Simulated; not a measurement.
# NiTe2 (P-3m1): one cell, many starting occupations, part 2 of 2

How far apart do the states of NiTe2 (P-3m1) lie when only the starting occupations change? Cell and atoms stay fixed.

DFT PBE without U, plane waves, PAW. Earlier steps stand in the parts before.

### 5 Random orbitals: fully mixed, first filling

The COD entry's cell or inner coordinates are ideal or old and differ from later refinements, so a difference from it is no clean test against experiment.

The input, input.yaml:

```yaml
crystal:
  lattice:
    - [3.86099755, 0.0, 0.0]
    - [-1.93049878, 3.34372196, 0.0]
    - [0.0, 0.0, 5.29699907]
  atoms:
    - { symbol: Ni, position: [0.0, 0.0, 0.0], spin: 4.0 }
    - { symbol: Te, position: [0.3333333333, 0.6666666667, 0.25] }
    - { symbol: Te, position: [0.6666666667, 0.3333333333, 0.75] }
basis:
  ecutwfc: 420
  ecutrho_ratio: 4
kpoints:
  mp_grid: { grid: [6, 6, 4] }
hamiltonian:
  xc: pbe
  hubbard:
    sites:
      - { site: 0, l: d, u_eff: 0.0, starting_ns: [{ spin: up, occupation_matrix: s0up }, { spin: down, occupation_matrix: s0down }] }
    occupation_matrices:
      s0up:
        matrix:
          - [0.97, 0.0, 0.0, 0.0, 0.0]
          - [0.0, 0.97, 0.0, 0.0, 0.0]
          - [0.0, 0.0, 0.97, 0.0, 0.0]
          - [0.0, 0.0, 0.0, 0.97, 0.0]
          - [0.0, 0.0, 0.0, 0.0, 0.97]
      s0down:
        matrix:
          - [0.58023, -0.41472, 0.18917, 0.07276, -0.07276]
          - [-0.41472, 0.327, -0.14003, -0.05386, 0.05386]
          - [0.18917, -0.14003, 0.08388, 0.02457, -0.02457]
          - [0.07276, -0.05386, 0.02457, 0.02945, -0.00945]
          - [-0.07276, 0.05386, -0.02457, -0.00945, 0.02945]
    ns_hold: { iters: 12 }
scf:
  occupations: { method: gaussian, width: 0.05 }
  lower_state_search: "off"
  max_iter: 150
output:
  forces: true
  stress: true
  eigenvalues: true
  populations: true
  hubbard: { sites: [{ site: 0, l: d }] }
  write_density: true
  write_potential: true
  elf: true
  volumetric_format: npy
magnetization:
  spin_polarized: true
```

The typed matrices put 0.97 on the chosen orbitals and 0.02 on the others, and are held for 12 cycles.

The run is started by

```sh
$ dft run input.yaml --threads 2 --pin off --max-ram 3072MiB --backend cpu --events-out ev --progress --plain --runs-dir out
```

The log of the run, cut to the lines that bear on the results:

```text
Warning: crystal.symmetry: narrowed to the stabiliser of the occupation matrices — unitary ops 12 → 2; lowered by the specified shell (site 0, l: d); largest admitted image defect 4.4e-16, smallest excluded 7.5e-2 — at a splitting's scale: the group the occupation matrices' own texture admits
Warning: RAYON_NUM_THREADS=2 ignored (pool sized by the plan → 2); use --threads N
Ni: projections on atomic orbitals take those of the free atom [Ne] 3s2 3p6 3d8 4s2, of charge +0.00 (hamiltonian.pseudopotentials.projection_atoms); the dataset's partial waves leave at most 1.6e-6 of an orbital's norm unspanned inside its sphere
Te: projections on atomic orbitals take those of the free atom [Kr] 4d10 5s2 5p4, of charge +0.00 (hamiltonian.pseudopotentials.projection_atoms); the dataset's partial waves leave at most 7.8e-6 of an orbital's norm unspanned inside its sphere
[...]
Pseudopotentials: kind: paw
Pseudopotential: Ni, paw, valence charge 18, recommended cutoff 420 eV (normal), Ni.paw
Pseudopotential: Te, paw, valence charge 16, recommended cutoff 420 eV (normal), Te.paw
Functional definition: PBE
[...]
Crystal: 3 atoms, lattice volume = 68.385 Å³
Basis set: ecut = 420 eV, 1325 PW (Γ), exchange–correlation on 54×54×72 points (8 copies of the dense FFT grid, shifted against one another)
[...]
WARN: the starting moments were not kept: the SCF closed with an absolute magnetisation of 1.3e-5 μB, where they sum to 4 μB in size (1 site). That is at most 0.1 of that sum. Measured as dr2_m measures the in/out step, that magnetisation stands 2.7e-10 eV from none, at or under the [...]
WARN: hamiltonian.hubbard: on 1 of 2 specified blocks the occupation matrix of this SCF's result fails the test of the specified filling. At site 0 ↓ (sites count from 0 in the list of atoms of the cell that this SCF solves) the least filled combination of the orbitals specified full has [...]
--- Forces (eV/Å), atoms counted from 1 ---
  atom   1  Ni     0.00000000     0.00000000     0.00000000
  atom   2  Te     0.00000112    -0.00000151    -0.09661723
  atom   3  Te    -0.00000112     0.00000151     0.09661723
[...]
--- Stress (GPa, compression-positive) ---
        1.123209      -0.000007       0.000006
       -0.000007       1.123196      -0.000008
        0.000007      -0.000009       0.018697
  P = ⅓ Tr σ = 0.7550 GPa (7.550 kbar)
--- Band table (eV; the first three rows and the last of 152) ---
[...]
Occupation matrices written to <dir>
--- Löwdin populations: 3 sites ---
  site symbol       q [e]    m [muB]
     0     Ni     17.5807     0.0000
     1     Te     16.0543     0.0000
     2     Te     16.0543     0.0000
  spilling = 0.006212 (of n_electrons = 50.000000)
--- Occupation matrices: 1 shell (run DFT+U table (all-electron-ortho-atomic); ε = 2.00e-2, provisional) ---
  Ni0 d_3D: site group D3d (-3m)
  Ni0 d_3D up     Tr n = 4.4309  λ = 0.771 0.771 0.961 0.964 0.964  [2× xz 0.33 Eg(1.00) | 3× z2 0.33 Eg(0.67)]
  Ni0 d_3D dn     Tr n = 4.4309  λ = 0.771 0.771 0.961 0.964 0.964  [2× xz 0.33 Eg(1.00) | 3× z2 0.33 Eg(0.67)]
  specified occupation → Ni0 d_3D up: matrix, ‖Δ‖_F = 0.2821, Tr Δ = +0.4191, displaced = 0.2096, d_λ = 0.2821; orbital distance = 0.0000
  specified occupation → Ni0 d_3D dn: matrix, ‖Δ‖_F = 1.7418, Tr Δ = -3.3809, displaced = 1.7735, d_λ = 1.7041; orbital distance = 0.9458
  Tr n, λ and their labels are of the run-group-symmetrised matrices; stabiliser: 24 of 24 elements of G0×{1,Θ} (closed), max defect 8.7e-6 at τ = 4.2e-3
```

It took 73 s on 2 threads of Arm Neoverse N1, shared host; peak memory 0.62 GiB.

It ends with no gap, pressure 0.8 GPa, no moment over 0.05 μB in any sphere, largest force component 0.10 eV/Å, 2 symmetry operations imposed. The program reports that the typed filling wasn't kept.

The shells' filling, with natural orbitals sorted by occupation:

```
         shell  channel  electrons  over 0.8  0.2 to 0.8  under 0.2
Ni 3d (atom 1)       up       4.43         3           2          0
Ni 3d (atom 1)     down       4.43         3           2          0
```

Density in a lattice plane of the grid's cell (edges 3.86 and 5.30 Å, at 0.000 of the third edge), which holds Ni.

Values in e/Å³, 12 rows by 8 columns:
```
13.31  3.12  0.36  0.23  0.22  0.23  0.36  3.12
 0.77  0.42  0.27  0.30  0.33  0.30  0.27  0.42
 0.15  0.15  0.21  0.32  0.40  0.32  0.21  0.15
 0.07  0.08  0.14  0.25  0.32  0.25  0.14  0.08
 0.03  0.04  0.08  0.15  0.19  0.15  0.08  0.04
 0.02  0.03  0.06  0.11  0.14  0.11  0.06  0.03
 0.03  0.04  0.08  0.15  0.19  0.15  0.08  0.04
 0.07  0.08  0.14  0.25  0.32  0.25  0.14  0.08
 0.15  0.15  0.21  0.32  0.40  0.32  0.21  0.15
 0.77  0.42  0.27  0.30  0.33  0.30  0.27  0.42
13.31  3.12  0.36  0.23  0.22  0.23  0.36  3.12
60.69 10.66  0.47  0.20  0.16  0.20  0.47 10.66
```
Columns run along the first of these edges and rows up along the second, over one cell in 8 and 12 even steps from the bottom left corner. Atoms in the plane (fractional): Ni at (0.00, 0.00).

ELF in the same plane.

Ten even steps from ' ' (0.02) to '@' (0.73):
```
##**==--::::--==========--::::--==**
++==--::::--++++++++++++++--::::--==
--::::::--++**##******##**++--::::::
::::::--++**######**######**++--::::
::::::==++########**########++==::::
....::--++**##############**++--::..
......::--++**##########**++--::....
      ..::--++**********++--::..    
        ..::----======----::..      
          ..::::------::::..        
        ..::----======----::..      
      ..::--++**********++--::..    
......::--++**##########**++--::....
....::--++**##############**++--::..
::::::==++########**########++==::::
::::::--++**######**######**++--::::
--::::::--++**##******##**++--::::::
++==--::::--++++++++++++++--::::--==
##**==--::::--==========--::::--==**
@@%%++--::::--------------::::--++%%
```
Columns run along the first of these edges and rows up along the second, over one cell in 18 and 20 even steps from the bottom left corner. Atoms in the plane (fractional): Ni at (0.00, 0.00).

Both are smooth fields of the valence electrons: close to the nuclei they are not physical.

Outside the cores ELF peaks at 0.66 beside Te, off the lines to its neighbours, 1.2 Å from Te.

ELF in the plane through atom 1 (Ni) and two of its nearest Te neighbours, 7.2 Å on a side, that atom in the middle and its first bond to the right.

Values, 10 rows by 13 columns:
```
0.52 0.51 0.57 0.46 0.17 0.59 0.57 0.55 0.51 0.23 0.22 0.25 0.30
0.59 0.56 0.63 0.39 0.39 0.52 0.04 0.05 0.52 0.29 0.33 0.55 0.20
0.22 0.34 0.25 0.10 0.27 0.53 0.29 0.29 0.49 0.28 0.23 0.28 0.19
0.38 0.58 0.57 0.44 0.19 0.33 0.45 0.46 0.27 0.38 0.58 0.59 0.39
0.58 0.22 0.09 0.49 0.44 0.24 0.42 0.24 0.43 0.45 0.08 0.22 0.54
0.54 0.22 0.08 0.45 0.43 0.24 0.42 0.24 0.44 0.49 0.09 0.22 0.58
0.39 0.59 0.58 0.38 0.27 0.46 0.45 0.33 0.19 0.44 0.57 0.58 0.38
0.19 0.28 0.23 0.28 0.49 0.29 0.29 0.53 0.27 0.10 0.25 0.34 0.22
0.20 0.55 0.33 0.29 0.52 0.05 0.04 0.52 0.39 0.39 0.63 0.56 0.59
0.30 0.25 0.22 0.23 0.51 0.55 0.57 0.59 0.17 0.46 0.57 0.51 0.52
```
Atoms in the plane (Å from the middle): Te (-2.6, 0.0), Ni (-2.9, -2.6), Te (-0.3, -2.6), Te (0.3, 2.6), Ni (0.0, 0.0), Te (2.6, 0.0), Ni (2.9, 2.6).

### 6 Random orbitals: drawn by pairs, first filling

Edit input.yaml of step 5 so:

```diff
@@ -29,7 +29,7 @@
         matrix:
-          - [0.58023, -0.41472, 0.18917, 0.07276, -0.07276]
-          - [-0.41472, 0.327, -0.14003, -0.05386, 0.05386]
-          - [0.18917, -0.14003, 0.08388, 0.02457, -0.02457]
-          - [0.07276, -0.05386, 0.02457, 0.02945, -0.00945]
-          - [-0.07276, 0.05386, -0.02457, -0.00945, 0.02945]
+          - [0.02, 0.0, 0.0, 0.0, 0.0]
+          - [0.0, 0.73413, 0.41042, 0.0, 0.0]
+          - [0.0, 0.41042, 0.25587, 0.0, 0.0]
+          - [0.0, 0.0, 0.0, 0.02, 0.0]
+          - [0.0, 0.0, 0.0, 0.0, 0.02]
     ns_hold: { iters: 12 }
@@ -45,6 +45,2 @@
   hubbard: { sites: [{ site: 0, l: d }] }
-  write_density: true
-  write_potential: true
-  elf: true
-  volumetric_format: npy
 magnetization:
```

The typed matrices put 0.97 on the chosen orbitals and 0.02 on the others, and are held for 12 cycles.

The run is started by

```sh
$ dft run input.yaml --threads 2 --pin off --max-ram 3072MiB --backend cpu --events-out ev --progress --plain --runs-dir out
```

The log of the run, cut to the lines that bear on the results:

```text
Warning: crystal.symmetry: narrowed to the stabiliser of the occupation matrices — unitary ops 12 → 2; lowered by the specified shell (site 0, l: d); largest admitted image defect 4.4e-16, smallest excluded 3.3e-3 — at a rounding scale rather than a splitting's, so precision (not physics) [...]
Warning: RAYON_NUM_THREADS=2 ignored (pool sized by the plan → 2); use --threads N
Ni: projections on atomic orbitals take those of the free atom [Ne] 3s2 3p6 3d8 4s2, of charge +0.00 (hamiltonian.pseudopotentials.projection_atoms); the dataset's partial waves leave at most 1.6e-6 of an orbital's norm unspanned inside its sphere
Te: projections on atomic orbitals take those of the free atom [Kr] 4d10 5s2 5p4, of charge +0.00 (hamiltonian.pseudopotentials.projection_atoms); the dataset's partial waves leave at most 7.8e-6 of an orbital's norm unspanned inside its sphere
[...]
Pseudopotentials: kind: paw
Pseudopotential: Ni, paw, valence charge 18, recommended cutoff 420 eV (normal), Ni.paw
Pseudopotential: Te, paw, valence charge 16, recommended cutoff 420 eV (normal), Te.paw
Functional definition: PBE
[...]
Crystal: 3 atoms, lattice volume = 68.385 Å³
Basis set: ecut = 420 eV, 1325 PW (Γ), exchange–correlation on 54×54×72 points (8 copies of the dense FFT grid, shifted against one another)
[...]
WARN: the starting moments were not kept: the SCF closed with an absolute magnetisation of 2.8e-4 μB, where they sum to 4 μB in size (1 site). That is at most 0.1 of that sum. Measured as dr2_m measures the in/out step, that magnetisation stands 9.2e-8 eV from none, at or under the [...]
WARN: hamiltonian.hubbard: on 1 of 2 specified blocks the occupation matrix of this SCF's result fails the test of the specified filling. At site 0 ↓ (sites count from 0 in the list of atoms of the cell that this SCF solves) the least filled combination of the orbitals specified full has [...]
--- Forces (eV/Å), atoms counted from 1 ---
  atom   1  Ni     0.00000000     0.00000000     0.00000000
  atom   2  Te     0.00000033     0.00000019    -0.09662016
  atom   3  Te    -0.00000033    -0.00000019     0.09662016
[...]
--- Stress (GPa, compression-positive) ---
        1.123223      -0.000002       0.000002
       -0.000002       1.123225       0.000001
        0.000002       0.000001       0.018678
  P = ⅓ Tr σ = 0.7550 GPa (7.550 kbar)
--- Band table (eV; the first three rows and the last of 152) ---
[...]
Occupation matrices written to <dir>
--- Löwdin populations: 3 sites ---
  site symbol       q [e]    m [muB]
     0     Ni     17.5807    -0.0002
     1     Te     16.0543    -0.0000
     2     Te     16.0543    -0.0000
  spilling = 0.006212 (of n_electrons = 50.000000)
--- Occupation matrices: 1 shell (run DFT+U table (all-electron-ortho-atomic); ε = 2.00e-2, provisional) ---
  Ni0 d_3D: site group D3d (-3m)
  Ni0 d_3D up     Tr n = 4.4308  λ = 0.771 0.771 0.961 0.964 0.964  [2× yz 0.33 Eg(1.00) | 3× z2 0.33 Eg(0.67)]
  Ni0 d_3D dn     Tr n = 4.4310  λ = 0.771 0.771 0.961 0.964 0.964  [2× yz 0.33 Eg(1.00) | 3× z2 0.33 Eg(0.67)]
  specified occupation → Ni0 d_3D up: matrix, ‖Δ‖_F = 0.2822, Tr Δ = +0.4192, displaced = 0.2096, d_λ = 0.2822; orbital distance = 0.0000
  specified occupation → Ni0 d_3D dn: matrix, ‖Δ‖_F = 1.7737, Tr Δ = -3.3810, displaced = 1.8318, d_λ = 1.7042; orbital distance = 1.0512
  Tr n, λ and their labels are of the run-group-symmetrised matrices; stabiliser: 24 of 24 elements of G0×{1,Θ} (closed), max defect 1.5e-4 at τ = 4.2e-3
```

Wall time 67 s (2 threads of Arm Neoverse N1, shared host); peak memory 0.61 GiB.

End state: no gap, pressure 0.8 GPa, no moment over 0.05 μB in any sphere, largest force component 0.10 eV/Å, 2 symmetry operations imposed. The program reports that the typed filling wasn't kept.

How the shells are filled (orbitals counted by the eigenvalues of the occupation matrices):

```
         shell  channel  electrons  over 0.8  0.2 to 0.8  under 0.2
Ni 3d (atom 1)       up       4.43         3           2          0
Ni 3d (atom 1)     down       4.43         3           2          0
```

### 7 From atoms, default search

The input, input.yaml:

```yaml
crystal:
  lattice:
    - [3.86099755, 0.0, 0.0]
    - [-1.93049878, 3.34372196, 0.0]
    - [0.0, 0.0, 5.29699907]
  atoms:
    - { symbol: Ni, position: [0.0, 0.0, 0.0], spin: 4.0 }
    - { symbol: Te, position: [0.3333333333, 0.6666666667, 0.25] }
    - { symbol: Te, position: [0.6666666667, 0.3333333333, 0.75] }
basis:
  ecutwfc: 420
  ecutrho_ratio: 4
kpoints:
  mp_grid: { grid: [6, 6, 4] }
hamiltonian:
  xc: pbe
scf:
  occupations: { method: gaussian, width: 0.05 }
output:
  forces: true
  stress: true
  eigenvalues: true
  populations: true
  hubbard: { sites: [{ site: 0, l: d }] }
  write_density: true
  write_potential: true
  elf: true
  volumetric_format: npy
magnetization:
  spin_polarized: true
```

The run is started by

```sh
$ dft run input.yaml --threads 2 --pin off --max-ram 3072MiB --backend cpu --events-out ev --progress --plain --runs-dir out
```

The log of the run, cut to the lines that bear on the results:

```text
Warning: where an SCF of this run starts from atoms to list the orders of its open shells, Ni (site 0, from 0) starts with 2.00 μB on its 3d shell, in the place of the 4.00 μB that the deck gives it: its open shells can hold no more by Hund's first rule. To start from spheres of the given [...]
Warning: RAYON_NUM_THREADS=2 ignored (pool sized by the plan → 2); use --threads N
[...]
Pseudopotentials: kind: paw
Pseudopotential: Ni, paw, valence charge 18, recommended cutoff 420 eV (normal), Ni.paw
Pseudopotential: Te, paw, valence charge 16, recommended cutoff 420 eV (normal), Te.paw
Functional definition: PBE
[...]
Crystal: 3 atoms, lattice volume = 68.385 Å³
Basis set: ecut = 420 eV, 1325 PW (Γ), exchange–correlation on 54×54×72 points (8 copies of the dense FFT grid, shifted against one another)
Bands: 33, of which v1, the nominal top of the filled ones, is band 25 counted from 1 (24 counted from 0)
Symmetry: 12 space group operations
Space group: P-3m1 (ITA 164), of the structure as read, at distance tolerance 4.1e-5 Å
Magnetic group: BNS 164.85 (UNI 1315), of the structure as read, at distance tolerance 4.1e-5 Å
k-points: 24 of 144
[...]
WARN: the starting moments were not kept: the SCF closed with an absolute magnetisation of 9.0e-5 μB, where they sum to 4 μB in size (1 site). That is at most 0.1 of that sum. Measured as dr2_m measures the in/out step, that magnetisation stands 9.5e-9 eV from none, at or under the [...]
Free energy (F): -19800.290548 eV
[...]
E sigma→0 (E₀):  -19800.288464 eV
Entropy (-TS):   -0.004168 eV (-1.389 meV/atom)
Fermi energy:    12.296197 eV
[...]
--- Forces (eV/Å), atoms counted from 1 ---
  atom   1  Ni     0.00000000     0.00000000     0.00000000
  atom   2  Te     0.00000000     0.00000000    -0.09662010
  atom   3  Te    -0.00000000     0.00000000     0.09662010
[...]
--- Stress (GPa, compression-positive) ---
        1.123216      -0.000000       0.000000
        0.000000       1.123216       0.000000
        0.000000      -0.000000       0.018679
  P = ⅓ Tr σ = 0.7550 GPa (7.550 kbar)
--- Band table (eV; the first three rows and the last of 48) ---
[...]
--- Löwdin populations: 3 sites ---
  site symbol       q [e]    m [muB]
     0     Ni     17.5806     0.0001
     1     Te     16.0536     0.0000
     2     Te     16.0536     0.0000
  spilling = 0.006244 (of n_electrons = 50.000000)
--- Occupation matrices: 1 shell (Löwdin-built; ε = 2.00e-2, provisional) ---
  Ni0 d_3D: site group D3d (-3m)
  Ni0 d_3D up     Tr n = 4.4553  λ = 0.782 0.782 0.962 0.965 0.965  [2× xz 0.33 Eg(1.00) | 3× z2 0.33 Eg(0.67)]
  Ni0 d_3D dn     Tr n = 4.4552  λ = 0.782 0.782 0.962 0.965 0.965  [2× xz 0.33 Eg(1.00) | 3× z2 0.33 Eg(0.67)]
  Tr n, λ and their labels are of the run-group-symmetrised matrices; stabiliser: 24 of 24 elements of G0×{1,Θ} (closed), max defect 4.7e-5 at τ = 4.2e-3
```

It took 14 s on 2 threads of Arm Neoverse N1, shared host; peak memory 0.41 GiB.

End state: no gap, pressure 0.8 GPa, no moment over 0.05 μB in any sphere, largest force component 0.10 eV/Å, 12 symmetry operations imposed.

How the shells are filled (orbitals counted by the eigenvalues of the occupation matrices):

```
         shell  channel  electrons  over 0.8  0.2 to 0.8  under 0.2
Ni 3d (atom 1)       up       4.46         3           2          0
Ni 3d (atom 1)     down       4.46         3           2          0
```

Density in a lattice plane of the grid's cell (edges 3.86 and 5.30 Å, at 0.000 of the third edge), which holds Ni.

Values in e/Å³, 12 rows by 8 columns:
```
13.31  3.12  0.36  0.23  0.22  0.23  0.36  3.12
 0.77  0.42  0.27  0.30  0.33  0.30  0.27  0.42
 0.15  0.15  0.21  0.32  0.40  0.32  0.21  0.15
 0.07  0.08  0.14  0.25  0.32  0.25  0.14  0.08
 0.03  0.04  0.08  0.15  0.19  0.15  0.08  0.04
 0.02  0.03  0.06  0.11  0.14  0.11  0.06  0.03
 0.03  0.04  0.08  0.15  0.19  0.15  0.08  0.04
 0.07  0.08  0.14  0.25  0.32  0.25  0.14  0.08
 0.15  0.15  0.21  0.32  0.40  0.32  0.21  0.15
 0.77  0.42  0.27  0.30  0.33  0.30  0.27  0.42
13.31  3.12  0.36  0.23  0.22  0.23  0.36  3.12
60.69 10.66  0.47  0.20  0.16  0.20  0.47 10.66
```
Columns run along the first of these edges and rows up along the second, over one cell in 8 and 12 even steps from the bottom left corner. Atoms in the plane (fractional): Ni at (0.00, 0.00).

ELF in the same plane.

Ten even steps from '0' (0.02) to '9' (0.73):
```
764322344444322346
543223555555532234
322235676667653222
222356777677765322
222457777677775422
112356777777765321
111235677777653211
000123566666532100
000012334443321000
000001223332210000
000012334443321000
000123566666532100
111235677777653211
112356777777765321
222457777677775422
222356777677765322
322235676667653222
543223555555532234
764322344444322346
985322333333322358
```
Columns run along the first of these edges and rows up along the second, over one cell in 18 and 20 even steps from the bottom left corner. Atoms in the plane (fractional): Ni at (0.00, 0.00).

Both are smooth fields of the valence electrons: close to the nuclei they are not physical.

The highest ELF values outside the cores: 0.66 beside Te, off the lines to its neighbours, 1.2 Å from Te.

ELF in the plane through atom 1 (Ni) and two of its nearest Te neighbours, 7.2 Å on a side, that atom in the middle and its first bond to the right.

Ten even steps from '0' (0.03) to '9' (0.73):
```
6667786214887777642222333
7667786237764346773223322
7777885257730003783247742
7888752157630003673247742
2344320137763235663223332
1233321014787766543332222
4777775322455664335678775
8766667742222222456555677
7620036852345422575300267
7501015752369632575101057
7620035752245432586300267
7765556542222222477666678
5778765334665542235777774
2222333456677874101233321
2333223665323677310234432
2477423763000367512578887
2477423873000377525887777
2233223776434677326877667
3332222467777884126877666
```
Atoms in the plane (Å from the middle): Te (-2.6, 0.0), Ni (-2.9, -2.6), Te (-0.3, -2.6), Te (0.3, 2.6), Ni (0.0, 0.0), Te (2.6, 0.0), Ni (2.9, 2.6).

### 8 All runs side by side

What follows sums up all 2 parts.

Energies count from the lowest free state and have the smearing extrapolated to zero.

| start | energy (meV/atom) | gap (eV) | pressure (GPa) | largest moment (μB) | SCF cycles | time |
| --- | --- | --- | --- | --- | --- | --- |
| random orbitals: single harmonics, first filling | 0.0 | metal | 0.8 | 0.00 | 37 | 28 s |
| random orbitals: fully mixed, first filling | 0.0 | metal | 0.8 | 0.00 | 34 | 73 s |
| from atoms, symmetry kept, no search | 0.0 | metal | 0.8 | 0.00 | 24 | 17 s |
| natural orbitals of the symmetric run, filled by rank | 0.0 | metal | 0.8 | 0.00 | 36 | 56 s |
| from atoms, default search | 0.0 | metal | 0.8 | 0.00 | 22 | 14 s |
| random orbitals: drawn by pairs, first filling | 0.0 | metal | 0.8 | 0.00 | 37 | 67 s |

The 6 free runs end within about 1 meV/atom of each other. The run with the program's default settings reaches the lowest one found. The lowest state found need not be the ground state, and the geometry wasn't relaxed for any of them.
